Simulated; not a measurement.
SnS:

```
CELL_PARAMETERS angstrom
0.00000 2.90000 2.90000
2.90000 0.00000 2.90000
2.90000 2.90000 0.00000
ATOMIC_POSITIONS crystal
Sn 0.50000 0.50000 0.50000
S 0.00000 0.00000 0.00000
```

Measurements of this composition are mostly on another form, of space group No. 62.

Base run:

* Program: an electronic-structure code
* Functional: PBE0
* Potentials or basis: all-electron PAW datasets made for the crystal
* Cutoff: 290 eV (chosen from the basis error)
* k mesh: 6 × 6 × 6
* Occupations: fermi-dirac, width 0.05 eV
* Spin: no spin polarisation

Its results: band gap on the k mesh 0.67 eV, direct; pressure -0.1 GPa.

Q: The run is repeated on the same cell with these changes: functional from PBE0 to PBEsol; cutoff from 290 eV (chosen from the basis error) to 260 eV (chosen from the basis error). What comes out?

A: Band gap on the k mesh 0.71 eV, direct; pressure -2.2 GPa.

Caveats: spin-orbit coupling is left out, which moves the levels of the heavy elements.

A k mesh can miss the band edges.

Wall-clock times with 2 atoms in the input: PBEsol single point, 1.3 s on 2 threads of Intel Xeon 6975P-C (Granite Rapids); PBE0 single point, 2 min on one thread of Arm Neoverse V2. This isn't a like-for-like benchmark. The hosts were shared, and the program was a development build.
